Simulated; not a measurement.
# AlPt3: properties of a relaxed candidate, part 3 of 3

The task, for AlPt3: compute bands, density of states and charges, tighten the relaxation and compute its phonons.

DFT PBE, scalar-relativistic, plane waves, PAW. Earlier steps stand in the parts before.

## 5. Force constants and dispersion

Contents of input.yaml:

```yaml
crystal:
  lattice:
    - [5.5457227238, 0.0, 0.0]
    - [0.0, 5.5457227238, 0.0]
    - [0.0, 0.0, 3.9212509365]
  atoms:
    - { symbol: Al, position: [0.0, 0.5, 0.5] }
    - { symbol: Al, position: [0.5, 0.0, 0.5] }
    - { symbol: Pt, position: [0.75, 0.25, 0.0] }
    - { symbol: Pt, position: [0.25, 0.75, 0.0] }
    - { symbol: Pt, position: [0.25, 0.25, 0.0] }
    - { symbol: Pt, position: [0.75, 0.75, 0.0] }
    - { symbol: Pt, position: [0.5, 0.5, 0.5] }
    - { symbol: Pt, position: [0.0, 0.0, 0.5] }
basis:
  ecutwfc: 420
kpoints:
  mp_grid: { grid: [8, 8, 10] }
hamiltonian:
  xc: pbe
scf:
  occupations: { method: fermi_dirac, width: 0.15 }
output:
  eigenvalues: true
phonons:
  method: dfpt
  eigenvectors: true
  qmesh: [1, 1, 2]
  temperatures: { t_max: 1000, t_step: 100 }
  qpath:
    path:
      - [[0.0, 0.0, 0.0], [0.50000711, 0.50000711, 0.0], [1.00001421, 0.0, 0.0], [0.0, 0.0, 0.0], [1.00001421, 0.0, 0.49998579], [0.50000711, 0.50000711, 0.0]]
      - [[1.00001421, 0.0, 0.49998579], [1.00001421, 0.0, 0.0]]
    npoints: 8
```

Started as:

```bash
dft run input.yaml --threads 1 --pin off --max-ram 2560MiB --backend cpu --events-out ev --progress --plain --runs-dir out
```

What it wrote:

```text
Warning: RAYON_NUM_THREADS=1 ignored (pool sized by the plan → 1); use --threads N
band count auto-derived: 70 (N_el = 114.0; filled up to band 57; 69 by the electrons, moments and atoms)
Engine: dft, aarch64-unknown-linux-gnu
Pseudopotentials: kind: paw
Pseudopotential: Al, paw, valence charge 3, recommended cutoff 420 eV (normal), Al.paw
Pseudopotential: Pt, paw, valence charge 18, recommended cutoff 420 eV (normal), Pt.paw
Functional definition: PBE
  parameter kappa = 0.804
  parameter beta = 0.06672455060314922
  exchange = pbe_x(kappa = kappa, mu = beta*pi^2/3)
  correlation = pbe_c(beta = beta)
Crystal: 8 atoms, lattice volume = 120.598 Å³
Basis set: ecut = 420 eV, 2369 PW (Γ), exchange–correlation on 80×80×54 points (8 copies of the dense FFT grid, shifted against one another)
Bands: 70, of which v1, the nominal top of the filled ones, is band 57 counted from 1 (56 counted from 0)
Symmetry: 32 space group operations
k-points: 90 of 640
Non-local potential: Al, projectors of the file, l = 0: 2, l = 1: 2, l = 2: 1
Non-local potential: Pt, projectors of the file, l = 0: 3, l = 1: 2, l = 2: 2, l = 3: 1
PAW form: soft (Blöchl's): semilocal exchange-correlation on the pseudo side does not see the compensation charge
PAW one-centre angular grid: Al, 110 points (default); XC on 64 Gauss nodes
PAW one-centre angular grid: Pt, 590 points (default); XC on 64 Gauss nodes
Initial density: superposition of atomic densities (neutral atoms: chi_scale 0, normalization atom), corrected by the library's trained network
Initial wavefunctions: pseudopotential atomic-orbital guess
Functional: x = pbe(κ = 0.804, μ = 0.2195149727645171), c = pbe(β = 0.06672455060314922)
SCF iter   1: F=—  HF=-76218.746483 eV  |F-HF|=—  |Δ(HF+E_count)|=         —  Δρ=5.81e-3  dr2=3.95e-2  ethr=1.77e-3  ⟨swp⟩=5.2  Hψ=22116  notcnv=0  defer=63
preconditioner: auto → Kerker (q_TF=auto, 2.703 Å⁻¹)  [metal: Δε(μ)=0.005 eV  Ē_g=8.447 eV  σ=0.150 eV  W_gap=0.01  n_scr=38 (ndim 8)  ℏωp=27.5 eV  f_vac=0.000  D(μ)=4.86/eV (n_scr^D=38)]
SCF iter   2: F=—  HF=-76218.744106 eV  |F-HF|=—  |Δ(HF+E_count)|=   2.38e-3  Δρ=3.01e-3  dr2=1.22e-2  ethr=3.46e-5  ⟨swp⟩=1.8  Hψ=7886  notcnv=0  defer=63
SCF iter   3: F=—  HF=-76218.742397 eV  |F-HF|=—  |Δ(HF+E_count)|=   1.71e-3  Δρ=4.84e-4  dr2=4.34e-4  ethr=1.07e-5  ⟨swp⟩=2.2  Hψ=8418  notcnv=0  defer=63
SCF iter   4: F=—  HF=-76218.742265 eV  |F-HF|=—  |Δ(HF+E_count)|=   1.31e-4  Δρ=1.11e-4  dr2=3.17e-5  ethr=3.81e-7  ⟨swp⟩=2.1  Hψ=8811  notcnv=0  defer=63
SCF iter   5: F=—  HF=-76218.742240 eV  |F-HF|=—  |Δ(HF+E_count)|=   2.52e-5  Δρ=3.30e-5  dr2=9.31e-7  ethr=2.78e-8  ⟨swp⟩=2.0  Hψ=8833  notcnv=0  defer=63
SCF iter   6: F=—  HF=-76218.742242 eV  |F-HF|=—  |Δ(HF+E_count)|=   2.19e-6  Δρ=6.10e-6  dr2=3.38e-8  ethr=8.17e-10  ⟨swp⟩=2.6  Hψ=9130  notcnv=0  defer=63
SCF iter   7: F=—  HF=-76218.742242 eV  |F-HF|=—  |Δ(HF+E_count)|=   1.11e-9  Δρ=1.52e-6  dr2=2.08e-9  ethr=2.97e-11  ⟨swp⟩=2.0  Hψ=8233  notcnv=0  defer=63
SCF iter   8: F=—  HF=-76218.742242 eV  |F-HF|=—  |Δ(HF+E_count)|=  5.82e-11  Δρ=2.59e-7  dr2=7.37e-11  ethr=1.83e-12  ⟨swp⟩=2.2  Hψ=8806  notcnv=0  defer=63
SCF iter   9: F=-76218.742242 eV  HF=-76218.742242 eV  |F-HF|=0.00e0  |Δ(HF+E_count)|=    0.00e0  Δρ=4.65e-8  dr2=2.39e-12  ethr=1.00e-12  ⟨swp⟩=9.4  Hψ=29128  notcnv=0
SCF 1 converged in 9 iterations: F = -76218.742242 eV  dr2 = 2.39e-12
phonons: the bands overlap, so this run is a metal and interpolates without the dipole-dipole term. If the crystal is really an insulator or semiconductor, its LO-TO splitting is missing
NSCF: frozen V_eff on 90 k-points
NSCF: frozen V_eff on 204 k-points
DFPT response loops at q = (0, 0, 0) (fractional): preconditioner auto → Kerker (q_TF=auto, 2.703 Å⁻¹) (partly filled bands, converged f_vac=0.000); β = 1.00, the filter's whole step (`scf.mixing.beta` (0.50) is not read by the response loops under this deck's `scf.mixing.preconditioner`; to damp them name `kerker` or `kerker_dos`, under which they read `scf.mixing.beta`, and type it under 1.00, their step now; both keys bind the ground state too); Broyden in place of MSR1
the response loops of the zone centre start from zero, take more passes and end by a threshold: the memory limit or budget leaves too little room for the subspace of the ground state's own states beside the solves, or none could be made (phonons.method)
```

Wall time 35 min (1 thread of Arm Neoverse V2, shared host).

The run hit its time limit, so its numbers aren't used.

## 6. Phonons at the zone centre

Edit input.yaml of step 5 so:

```diff
@@ -27,8 +27 @@
   eigenvectors: true
-  qmesh: [1, 1, 2]
-  temperatures: { t_max: 1000, t_step: 100 }
-  qpath:
-    path:
-      - [[0.0, 0.0, 0.0], [0.50000711, 0.50000711, 0.0], [1.00001421, 0.0, 0.0], [0.0, 0.0, 0.0], [1.00001421, 0.0, 0.49998579], [0.50000711, 0.50000711, 0.0]]
-      - [[1.00001421, 0.0, 0.49998579], [1.00001421, 0.0, 0.0]]
-    npoints: 8
```

Started as:

```bash
dft run input.yaml --threads 1 --pin off --max-ram 2560MiB --backend cpu --events-out ev --progress --plain --runs-dir out
```

What it wrote:

```text
Warning: RAYON_NUM_THREADS=1 ignored (pool sized by the plan → 1); use --threads N
band count auto-derived: 70 (N_el = 114.0; filled up to band 57; 69 by the electrons, moments and atoms)
zone centre: on kpoints.mp_grid the ground state, and the responses unless they are solved on pairs of k-points, stand on 204 of the mesh's 640 k-points, reduced under 2 symmetry operations, with k and −k counted as one. Each operation leaves every solved displacement unchanged or reverses it
[... 9 set-up lines as earlier in the session ...]
Crystal: 8 atoms, lattice volume = 120.598 Å³
Basis set: ecut = 420 eV, 2369 PW (Γ), exchange–correlation on 80×80×54 points (8 copies of the dense FFT grid, shifted against one another)
Bands: 70, of which v1, the nominal top of the filled ones, is band 57 counted from 1 (56 counted from 0)
[... 1 set-up line as earlier in the session ...]
k-points: 204 of 640 (irreducible under 2 space group operations, time reversal used)
[... 8 set-up lines as earlier in the session ...]
SCF iter   1: F=—  HF=-76218.746560 eV  |F-HF|=—  |Δ(HF+E_count)|=         —  Δρ=5.81e-3  dr2=3.95e-2  ethr=1.77e-3  ⟨swp⟩=5.1  Hψ=50159  notcnv=0  defer=137
preconditioner: auto → Kerker (q_TF=auto, 2.703 Å⁻¹)  [metal: Δε(μ)=0.005 eV  Ē_g=8.447 eV  σ=0.150 eV  W_gap=0.01  n_scr=38 (ndim 8)  ℏωp=27.5 eV  f_vac=0.000  D(μ)=4.86/eV (n_scr^D=38)]
SCF iter   2: F=—  HF=-76218.744110 eV  |F-HF|=—  |Δ(HF+E_count)|=   2.45e-3  Δρ=3.01e-3  dr2=1.22e-2  ethr=3.46e-5  ⟨swp⟩=1.9  Hψ=17876  notcnv=0  defer=139
SCF iter   3: F=—  HF=-76218.742395 eV  |F-HF|=—  |Δ(HF+E_count)|=   1.72e-3  Δρ=4.83e-4  dr2=4.34e-4  ethr=1.07e-5  ⟨swp⟩=2.3  Hψ=19099  notcnv=0  defer=139
SCF iter   4: F=—  HF=-76218.742261 eV  |F-HF|=—  |Δ(HF+E_count)|=   1.34e-4  Δρ=1.11e-4  dr2=3.17e-5  ethr=3.81e-7  ⟨swp⟩=2.1  Hψ=20000  notcnv=0  defer=139
SCF iter   5: F=—  HF=-76218.742243 eV  |F-HF|=—  |Δ(HF+E_count)|=   1.73e-5  Δρ=3.30e-5  dr2=9.32e-7  ethr=2.78e-8  ⟨swp⟩=2.0  Hψ=20085  notcnv=0  defer=139
SCF iter   6: F=—  HF=-76218.742242 eV  |F-HF|=—  |Δ(HF+E_count)|=   1.00e-6  Δρ=6.08e-6  dr2=3.32e-8  ethr=8.18e-10  ⟨swp⟩=2.7  Hψ=20781  notcnv=0  defer=139
SCF iter   7: F=—  HF=-76218.742242 eV  |F-HF|=—  |Δ(HF+E_count)|=  9.75e-10  Δρ=1.51e-6  dr2=2.06e-9  ethr=2.91e-11  ⟨swp⟩=2.0  Hψ=18585  notcnv=0  defer=139
SCF iter   8: F=—  HF=-76218.742242 eV  |F-HF|=—  |Δ(HF+E_count)|=  4.37e-11  Δρ=2.57e-7  dr2=7.25e-11  ethr=1.81e-12  ⟨swp⟩=2.3  Hψ=20140  notcnv=0  defer=139
SCF iter   9: F=-76218.742242 eV  HF=-76218.742242 eV  |F-HF|=0.00e0  |Δ(HF+E_count)|=    0.00e0  Δρ=4.68e-8  dr2=2.42e-12  ethr=1.00e-12  ⟨swp⟩=9.5  Hψ=66346  notcnv=0
SCF 1 converged in 9 iterations: F = -76218.742242 eV  dr2 = 2.42e-12
DFPT response loops at Γ: preconditioner auto → Kerker (q_TF=auto, 2.703 Å⁻¹) (partly filled bands, converged f_vac=0.000); β = 1.00, the filter's whole step (`scf.mixing.beta` (0.50) is not read by the response loops under this deck's `scf.mixing.preconditioner`; to damp them name `kerker` or `kerker_dos`, under which they read `scf.mixing.beta`, and type it under 1.00, their step now; both keys bind the ground state too); Broyden in place of MSR1
the run's response loops start from zero, take more passes and end by a threshold: the memory limit or budget leaves too little room for the subspace of the ground state's own states beside the solves, or none could be made (phonons.method)
```

It took 12 min on 1 thread of Arm Neoverse V2, shared host.

Time ran out before the run ended; nothing from it is used below.

## 7. Results

What follows sums up all 3 parts.

| quantity | value |
| --- | --- |
| gap | none (metal) |
| states at the Fermi level | 6.40 per eV per cell |
| Bader charges | Al +2.03, Pt -0.68 to -0.67 e |

In words: It comes out metallic. Of the projected weight within 0.25 eV of the Fermi level, the largest part is Pt 5d (87 %). Charge transfer between the atoms is strong (Bader charges up to 2.0 e). These runs have no spin-orbit coupling; with Pt it would split and shift bands.
